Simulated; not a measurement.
# What moves the field gradients of KLaGeSe4?

Cell of run 1: a Materials Project structure (computed, not necessarily an observed phase), taken as it stands.

```cif
data_KLaGeSe4
_symmetry_space_group_name_H-M 'P2_1'
_symmetry_Int_Tables_number 4
_cell_length_a 6.9997
_cell_length_b 7.1258
_cell_length_c 9.2011
_cell_angle_alpha 90.000
_cell_angle_beta 107.635
_cell_angle_gamma 90.000
loop_
_atom_site_label
_atom_site_type_symbol
_atom_site_symmetry_multiplicity
_atom_site_Wyckoff_symbol
_atom_site_fract_x
_atom_site_fract_y
_atom_site_fract_z
K K 2 a 0.7420 0.4917 0.9366
La La 2 a 0.7669 0.5029 0.4459
Ge Ge 2 a 0.2174 0.4709 0.3172
Se7 Se 2 a 0.5817 0.9177 0.4254
Se9 Se 2 a 0.0126 0.7448 0.2836
Se11 Se 2 a 0.0289 0.7279 0.7305
Se13 Se 2 a 0.4179 0.4674 0.1532
```

One atom of each set is listed.

All runs are DFT with the program (plane waves and PAW, scalar-relativistic unless spin–orbit coupling is named, Γ-centred meshes, Fermi–Dirac smearing where given) in this cell.

Run 1: PBE, atoms as given; 420 eV, 4×4×3 k-points, smearing 0.02 eV.
Run 2: r2SCAN, atoms as given; 500 eV, 4×4×3 k-points, smearing 0.02 eV.
Run 3: PBE, gradients read without the response of the cores, atoms as given; 420 eV, 4×4×3 k-points, smearing 0.02 eV.

| run | Ge V_zz (η) | Se7 V_zz (η) | Se9 V_zz (η) | Se11 V_zz (η) | Se13 V_zz (η) |
| --- | --- | --- | --- | --- | --- |
| 1 | -1.94 (0.66) | 30.1 (0.17) | 31.2 (0.04) | 29.8 (0.07) | 35.9 (0.11) |

The results of the other runs, out of order. V_zz in 10²¹ V/m²; 5 of the 7 sets of like atoms are followed.

| result | Ge V_zz (η) | Se7 V_zz (η) | Se9 V_zz (η) | Se11 V_zz (η) | Se13 V_zz (η) |
| --- | --- | --- | --- | --- | --- |
| A | -1.88 (0.65) | 28.8 (0.18) | 29.9 (0.04) | 28.6 (0.07) | 34.4 (0.11) |
| B | -2.18 (0.62) | 31.2 (0.16) | 32.4 (0.05) | 31.0 (0.06) | 36.9 (0.11) |

(1) Which result belongs to which run?

Answers

(1) A is run 3, B is run 2. Taken one at a time, the response of the cores moves the tensors on these sites by up to 1.45 (largest principal value of the change, on Se13), the functional (r2SCAN with its higher cutoff) by 1.17 (Se11).

In run 2 the atoms aren't at the calculated equilibrium (largest force 0.34 eV/Å).

Timing: 3 timed runs behind this (inputs of 14 atoms) needed 2.3 to 4.6 min of wall time each, on one thread of Arm Neoverse V2. Launch command: `dft run input.yaml --threads 1 --pin off --max-ram 2560MiB --backend cpu --events-out ev --progress --plain --runs-dir out`. The hosts were shared with other jobs. The program was a development build.
